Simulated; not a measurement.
## ZnS films: biaxial stress and wafer bow

Plane-wave DFT, r2SCAN, scalar-relativistic PAW potentials, cutoff 500 eV, no spin-orbit coupling; no spin polarisation. ZnS in space group P6_3mc, strained equally along a and b of the conventional cell, with c and the atoms relaxed within the symmetry (a film with c along the normal). Stress is the in-plane mean, tension positive.

```csv
strain (%),stress (GPa),E − E(0) (meV/atom)
-3.0,-5.23,18.5
-2.0,?,8.1
-1.0,-1.65,2.0
+0.0,0.00,0.0
+1.0,1.55,1.9
+2.0,3.01,7.6
+3.0,4.35,16.7
```

Task: Fit the stress, get the biaxial modulus and predict the missing row.

Result: A parabola through the given rows is σ = 0.00 + 1.598 ε -0.0488 ε² GPa (ε in %), so M = dσ/dε = 160 GPa at zero. It predicts -3.39 GPa at -2.0 %; the run gave -3.39 GPa. The miss is 0.00 GPa, so the fit holds. The negative square term means that the film is stiffer in compression than in tension. The energies check it: E/V = Mε² at small strain, and a cubic fit with V = 19.59 Å³/atom gives M = 160 GPa, in agreement.

Task: How much does a 100 nm film at +0.2 % strain bow a 300 mm Si(001) wafer 775 μm thick?

Result: The fit, without its small constant, gives σ = 0.32 GPa. Stoney's formula, κ = 6σt_f/(M_s t_s²) with M_s = 180.5 GPa for Si(001) (literature), gives |κ| = 1.77×10⁻³ m⁻¹ and a bow κr²/2 = 19.9 μm at r = 150 mm, with the film side concave (tension pulls the edges up). This assumes a single-crystal or fully textured, unrelaxed film at 0 K.

Cost: about 4.1 core-minutes for the runs cited, on Arm Neoverse V2 (shared hosts).

The film stiffens under compression and softens under tension, and the energies show the same asymmetry: 18.5 meV/atom at -3.0 % against 16.7 meV/atom at +3.0 %. This is ordinary bond anharmonicity. Short-range repulsion rises steeply as the Zn–S bonds shorten, while the restoring force weakens as they lengthen. The open tetrahedral network can also take up part of the strain by bending bond angles, and the free c axis relieves more through the Poisson response. The modulus of 160 GPa is therefore that of a film with a free surface, not of a crystal clamped along its normal.

At the small strain used for the wafer, the curvature of the stress law hardly matters, so the bow scales almost linearly with both film strain and thickness. Hexagonal symmetry makes the linear biaxial response isotropic in the basal plane, so in-plane rotation of c-oriented grains would not alter this elastic estimate. The calculation doesn't show whether a real film would adopt wurtzite rather than zinc blende, the stable form of bulk ZnS under ambient conditions.
